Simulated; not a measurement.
# Al: a single-point run

Aim: a sound single-point run of Al.

Computed with an electronic-structure code (Kohn-Sham DFT, with the functional, basis and potentials that each input names (as first typed), unless a step's input says otherwise).

### Step 1. The system as given

It takes space group Fm-3m (No. 225, cubic). The conventional cell has a = 4.039 Å, b = 4.039 Å, c = 4.039 Å, α = 90.00°, β = 90.00°, γ = 90.00°. Around Al (site symmetry m-3m) lie 12 Al at 2.86 Å.

As a file:

```
Al
1.0
     0.00000    2.01946    2.01946
     2.01946    0.00000    2.01946
     2.01946    2.01946    0.00000
Al
1
Cartesian
  0.0000 0.0000 0.0000
```

### Step 2. Running it

input.yaml reads:

```yaml
crystal:
  lattice:
    - [0.0, 2.0194648466, 2.0194648466]
    - [2.0194648466, 0.0, 2.0194648466]
    - [2.0194648466, 2.0194648466, 0.0]
  atoms:
    - { symbol: Al, position: [0.0, 0.0, 0.0] }
kpoints:
  mp_grid: { grid: [15, 15, 15] }
  band_path:
    path:
      - [0.0, 0.0, 0.0]
      - [0.5, 0.0, 0.5]
      - [0.625, 0.25, 0.625]
      - [0.375, 0.375, 0.75]
      - [0.0, 0.0, 0.0]
      - [0.5, 0.5, 0.5]
      - [0.5, 0.25, 0.75]
      - [0.5, 0.0, 0.5]
    npoints: 14
scf:
  occupations: { method: fermi_dirac, width: 0.03 }
  max_iter: 80
hamiltonian:
  xc: r2scan
  pseudopotentials: { kind: paw }
  hubbard: { sites: [{ species: Al, l: p, u_eff: -5.0 }] }
output:
  forces: true
  stress: true
  eigenvalues: true
  efg: { contact_densities: true }
  populations: true
```

Run with:

```sh
$ dft run input.yaml --threads 1 --pin off --max-ram 2048MiB --backend cpu --events-out ev --progress --plain --runs-dir out
```

Q: Will this input give a usable result? If not, why, and what should change?

This run ends as converged. That alone doesn't make the input a sound one.

Look at the input: hamiltonian.hubbard.sites is [{species: Al, l: p, u_eff: -5.0}]. A U of this value distorts the shell's occupations and the levels near the Fermi energy.

Run again and compare: delete hamiltonian.hubbard.sites.

Time and hardware: of two timed runs behind this, the shorter took 9.7 s of wall time and the longer 12 s, on one thread (processor not recorded). The program was a development build.
